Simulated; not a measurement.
**Deforming TiS$_{2}$**

```
Ti S
1.0
     3.41200    0.00000    0.00000
    -1.70600    2.95488    0.00000
     0.00000    0.00000    5.69500
Ti S
1 2
Direct
  0.00000 0.00000 0.00000
  0.33333 0.66667 0.25000
  0.66667 0.33333 0.75000
```

Atoms are numbered in the order listed.

The cell is COD entry 1537865, as deposited and not checked against the literature; nothing was relaxed. It is an old determination, and later ones may differ.

The calculation used DFT, PBE, all-electron PAW with datasets made for the crystal, scalar-relativistic.

Numerical set-up: a Γ-centred 14×14×7 k mesh, Fermi–Dirac smearing of 0.05 eV, cutoff 300 eV (chosen by the program for this cell), no spin polarisation.

The unchanged cell is at 0.41 GPa.

In a metal, stresses and small energies carry noise from the k mesh.

x, y and z are the Cartesian axes of the cell as listed; fractional coordinates follow a strain, and an engineering shear is twice the off-diagonal strain component.

One change gave: energy change +4 meV/atom; stress change (xx, yy, zz, yz, xz, xy) -0.36, 0.48, 0.08, 1.58, 1.13, 0.76 GPa, compression positive; change of the force on S2 (0.125, 0.176, 0.010) eV/Å. Which change was it?
A. equal xy, yz and zx engineering shear strains of -3 %
B. equal xy, yz and zx engineering shear strains of +1 %
C. equal xy, yz and zx engineering shear strains of +3 %
D. equal xy, yz and zx engineering shear strains of -1 %
E. equal xy, yz and zx engineering shear strains of -2 %
F. equal xy, yz and zx engineering shear strains of +2 %

E. For equal xy, yz and zx engineering shear strains of -3 %: energy change +9 meV/atom; stress change (xx, yy, zz, yz, xz, xy) -0.52, 0.80, 0.18, 2.38, 1.67, 1.14 GPa, compression positive; change of the force on S2 (0.185, 0.267, 0.024) eV/Å. For equal xy, yz and zx engineering shear strains of -1 %: energy change +1 meV/atom; stress change (xx, yy, zz, yz, xz, xy) -0.19, 0.22, 0.02, 0.78, 0.57, 0.38 GPa, compression positive; change of the force on S2 (0.063, 0.087, 0.003) eV/Å. For equal xy, yz and zx engineering shear strains of +2 %: energy change +4 meV/atom; stress change (xx, yy, zz, yz, xz, xy) 0.41, -0.30, 0.08, -1.54, -1.20, -0.77 GPa, compression positive; change of the force on S2 (-0.131, -0.169, 0.010) eV/Å. For equal xy, yz and zx engineering shear strains of +1 %: energy change +1 meV/atom; stress change (xx, yy, zz, yz, xz, xy) 0.20, -0.17, 0.02, -0.77, -0.59, -0.38 GPa, compression positive; change of the force on S2 (-0.065, -0.085, 0.003) eV/Å. For equal xy, yz and zx engineering shear strains of +3 %: energy change +9 meV/atom; stress change (xx, yy, zz, yz, xz, xy) 0.64, -0.37, 0.17, -2.29, -1.83, -1.15 GPa, compression positive; change of the force on S2 (-0.199, -0.251, 0.023) eV/Å.

Run times: 7 timed runs behind this (inputs of 3 atoms) needed 44 s to 2.2 min of wall time each (median 84 s), on one thread of Arm Neoverse V1 or Intel Xeon Platinum 8488C (Sapphire Rapids). Launch command: `dft run input.yaml --threads 1 --pin off --max-ram 6144MiB --backend cpu --events-out ev --progress --plain --runs-dir out`. The hosts were shared with other jobs. The program was a development build.
